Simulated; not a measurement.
TlBF4: field gradients at two levels of theory

Cell: a Materials Project structure (computed, not necessarily an observed phase), taken as it stands.

Space group Pnma (No. 62); a = 9.0730, b = 5.5394, c = 7.2535 Å.

| site | Wyckoff | site symmetry | x | y | z |
| --- | --- | --- | --- | --- | --- |
| Tl | 4c | .m. | 0.6853 | 0.2500 | 0.3370 |
| B | 4c | .m. | 0.0619 | 0.2500 | 0.6924 |
| F9 | 8d | 1 | 0.4234 | 0.5429 | 0.3056 |
| F13 | 4c | .m. | 0.1752 | 0.2500 | 0.5603 |
| F17 | 4c | .m. | 0.9230 | 0.2500 | 0.6092 |

One atom of each set is listed.

First run. Method: Kohn–Sham DFT, PBE, plane waves and PAW, scalar-relativistic, 420 eV cutoff, Γ-centred 3×5×4 k-points, Fermi–Dirac smearing 0.02 eV.

```json
{"site": "Tl", "V_zz (10²¹ V/m²)": "-2.60", "η": "0.39"}
{"site": "B", "V_zz (10²¹ V/m²)": "-0.16", "η": "0.71"}
{"site": "F9", "V_zz (10²¹ V/m²)": "13.69", "η": "0.02"}
{"site": "F13", "V_zz (10²¹ V/m²)": "14.33", "η": "0.01"}
{"site": "F17", "V_zz (10²¹ V/m²)": "14.85", "η": "0.00"}
```

Second run. The same atoms and settings, except that the functional is r2SCAN and the cutoff is 500 eV.

Q: Given the first result, estimate the second.

A: 

```csv
site,V_zz,η,change of V_zz
Tl,-2.52,0.45,+0.08
B,-0.16,0.69,0.00
F9,13.79,0.01,+0.10
F13,14.39,0.01,+0.06
F17,14.82,0.00,-0.03
```

The largest change of V_zz is on F9, from 13.69 to 13.79. In per cent, |V_zz| changes by -3 on Tl, 0 to +1 on F (all sites that start above 0.5).

Spin–orbit coupling is left out, which by the program's warning shifts gradients at and beside heavy atoms such as Tl by some per cent, and by up to a factor of two.

Of two timed runs behind this (inputs of 24 atoms), the shorter took 91 s of wall time and the longer 2.9 min, on one thread of Arm Neoverse V1. Launch command: `dft run input.yaml --threads 1 --pin off --max-ram 3072MiB --backend cpu --events-out ev --progress --plain --runs-dir out`. The hosts were shared, and the program was a development build.
